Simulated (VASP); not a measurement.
LiMoO2, 4 atoms in the cell. It takes space group R-3m (No. 166, trigonal). The conventional cell has a = 2.769 Å, b = 2.769 Å, c = 16.050 Å, α = 90.00°, β = 90.00°, γ = 120.00°. Around Li (site symmetry -3m) lie 6 O at 2.05 Å. Mo (site symmetry -3m) has 6 O at 2.12 Å as nearest neighbours. O (site symmetry 3m) has 3 Li at 2.05 Å and 3 Mo at 2.12 Å as nearest neighbours. The cell comes from a database or a generator and needn't be the stable form of this composition.

- Program: VASP 6.6.1
- Task: single point
- Functional: PBE
- Potentials or basis: VASP PAW PBE potentials, release 64 (Li_sv, Mo_sv, O)
- Cutoff: 520 eV
- k mesh: 11 × 11 × 11
- Occupations: gaussian, width 0.1 eV
- Spin: no spin polarisation
- Further INCAR settings: ALGO = Normal; EDIFF = 1.00e-06

Potentials or basis: VASP PAW PBE potentials, release 64 (Li_sv, Mo_sv, O).

Launch:

```bash
$ python run.py
```

Hardware: 1 thread of Intel(R) Xeon(R) Platinum 8488C (Sapphire Rapids), on a shared host.

Q: How long does it take, and how much memory?

A: Run time: 7 min on 1 thread of Intel(R) Xeon(R) Platinum 8488C (Sapphire Rapids) (shared host), peak memory 0.31 GiB. Counts: scf iterations 14, k points 146.
